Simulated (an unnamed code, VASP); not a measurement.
# One calculation of Li5O, two programs

```
Li O
1.0
     3.47709    0.00000    0.00000
     0.00000    3.47709    0.00000
     0.00000    0.00000   25.95419
Li O
5 1
Direct
  0.50000 0.50000 0.32750
  0.00000 0.00000 0.39449
  0.50000 0.50000 0.45593
  0.00000 0.00000 0.53330
  0.50000 0.50000 0.61123
  0.00000 0.00000 0.59818
```

Alike in both runs: functional r2SCAN; k mesh 8 × 8 × 1; occupations gaussian, width 0.1 eV; no spin polarisation.

The unnamed code relaxed the structure, and its values are those at the end. VASP's run is a single point on that final structure, the one shown.

|  | VASP | unnamed code |
| --- | --- | --- |
| version | VASP 6.6.1 | unnamed code |
| potentials or method | VASP PAW PBE potentials, release 64 (Li_sv, O) | scalar-relativistic, plane waves, PAW |
| plane-wave cutoff (eV) | 520 | 500 |
| valence electrons in the cell | 21 | 21 |

```tsv
	VASP	unnamed code	unnamed code less VASP
gap on the k mesh at the Fermi level (eV)	none	none	-
rms of the force components (eV/Å)	0.043	0.013	-0.0295
work function, face that differs most (eV)	5.26	5.23	-0.030
```

A gap of «none» marks a metal or a gap that the smearing closes.

Caveats: the PAW data sets were made with another functional, which shifts forces and pressure a little (VASP); an odd number of electrons without spin polarisation forces a metal; a magnetic or distorted state may lie lower.

Run times:

|  | unnamed code | VASP |
| --- | --- | --- |
| wall time | 238 s | not given |
| run on | 1 thread | 1 core |
| processor | not recorded | Intel Xeon 6975P-C (Granite Rapids) |
| launch command | `dft run input.yaml --threads 1 --pin off --max-ram 3072MiB --backend cpu --events-out ev --progress --plain --runs-dir out` | `mpirun -np 1 vasp_std > vasp.out` |

Each run was timed once on a host shared with other jobs, which can slow it. The unnamed code's time covers its whole relaxation, of 6 steps. The unnamed code was a development build.
